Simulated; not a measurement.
**PdS2, one structure, two calculations**

Cell: a structure deposited in the COD.

```cif
data_PdS2
_symmetry_space_group_name_H-M 'Pbca'
_symmetry_Int_Tables_number 61
_cell_length_a 5.4600
_cell_length_b 5.5410
_cell_length_c 7.5310
_cell_angle_alpha 90.000
_cell_angle_beta 90.000
_cell_angle_gamma 90.000
loop_
_atom_site_label
_atom_site_type_symbol
_atom_site_symmetry_multiplicity
_atom_site_Wyckoff_symbol
_atom_site_fract_x
_atom_site_fract_y
_atom_site_fract_z
Pd Pd 4 a 0.0000 0.0000 0.0000
S S 8 c 0.1070 0.1120 0.4250
```

One atom of each set is listed.

First run. All values are calculated (DFT, PBE, plane waves and PAW, scalar-relativistic, 420 eV cutoff, Γ-centred 5×5×4 k-points, Fermi–Dirac smearing 0.02 eV), not measured.

```
site  V_zz (10²¹ V/m²)     η
  Pd             -7.33  0.13
   S             17.45  0.62
```

Second run. The same atoms and settings, except that the mesh is 6×6×5 and the Fermi–Dirac smearing is 0.05 eV.

Question: Given the first result, estimate the second.

Answer: 

```tsv
site	V_zz	η	change of V_zz
Pd	-7.10	0.13	+0.23
S	17.44	0.62	-0.01
```

The largest change of V_zz is on Pd, from -7.33 to -7.10. In per cent, |V_zz| changes by -3 on Pd, 0 on S (all sites that start above 2).

The calculated pressure of 7 GPa (PBE) comes partly from the unrelaxed atoms: it is 3.3 GPa once they are relaxed in the same cell. The largest force is 0.8 eV/Å, so the atoms aren't at the calculated equilibrium and relaxing them would move these values. Without spin–orbit coupling (the program notes it for Pd) the gradients can shift by some per cent, and by up to a factor of two, as the program warns. With these PAW files V_zz is typically within 2 to 3 % of all-electron values, but misses above 10 % occur on Pd. Semilocal functionals make gaps too small and can close them, so the real compound need not be a metal.

Run times: 3 timed runs behind this (inputs of 12 atoms) took 35 s to 2.5 min of wall time each, on one thread of Arm Neoverse V2. Launch command: `dft run input.yaml --threads 1 --pin off --max-ram 2560MiB --backend cpu --events-out ev --progress --plain --runs-dir out`. The hosts were shared with other jobs. The program was a development build.
